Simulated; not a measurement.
## Al$_{2}$Ru: what symmetry allows forces and stress to be

```
CELL_PARAMETERS angstrom
-1.47215 1.47215 4.23629
1.47215 -1.47215 4.23629
1.47215 1.47215 -4.23629
ATOMIC_POSITIONS crystal
Al 0.66235 0.66235 0.00000
Al 0.34749 0.34749 0.00000
Ru 0.99016 0.99016 0.00000
```

Method: DFT PBE, scalar-relativistic, plane waves, PAW.

Cutoff 420 eV; k points 18×18×18 on the computed 3-atom cell (Γ-centred); Gaussian smearing, width 0.10 eV; no spin polarisation.

This distorted cell has space group I4mm, with 8 operations.

Problem. Without a calculation: in which directions can each atom feel a force?

Solution. A force must be left unchanged by every operation that keeps its atom in place, so it lies in the space that those operations leave fixed. Atoms that the group maps onto each other feel forces of one size.
```csv
atom,site symmetry,operations at the site,equivalent to atom,allowed force (Cartesian)
Al1,4mm,8,1,"along (0.00, 0.00, 1.00)"
Al2,4mm,8,2,"along (0.00, 0.00, 1.00)"
Ru3,4mm,8,3,"along (0.00, 0.00, 1.00)"
```

That leaves 3 independent force components of 9, tied by 1 condition that the forces sum to zero, so 2 remain. A relaxation in this cell that keeps the symmetry moves the atoms in these directions alone.

Problem. And the stress tensor?

Solution. It must be invariant under the point group, which leaves 2 independent components: yz, xz, xy vanish; xx = yy.

Problem. Do the computed values obey this?

Solution. Yes. Forces (eV/Å):
```
Al1  0.000  0.000 -0.379
Al2  0.000  0.000 -1.179
Ru3  0.000  0.000  1.557
```

Stress (GPa, compression positive, xx yy zz yz xz xy): 38.32 38.32 22.70 0.00 0.00 0.00. The program imposes the same operations on density, forces and stress, so this confirms the analysis and is no independent test of the calculation.

Run time: the PBE single point behind this (3 atoms in its input) took 38 s on one thread (processor not recorded). The program was a development build.
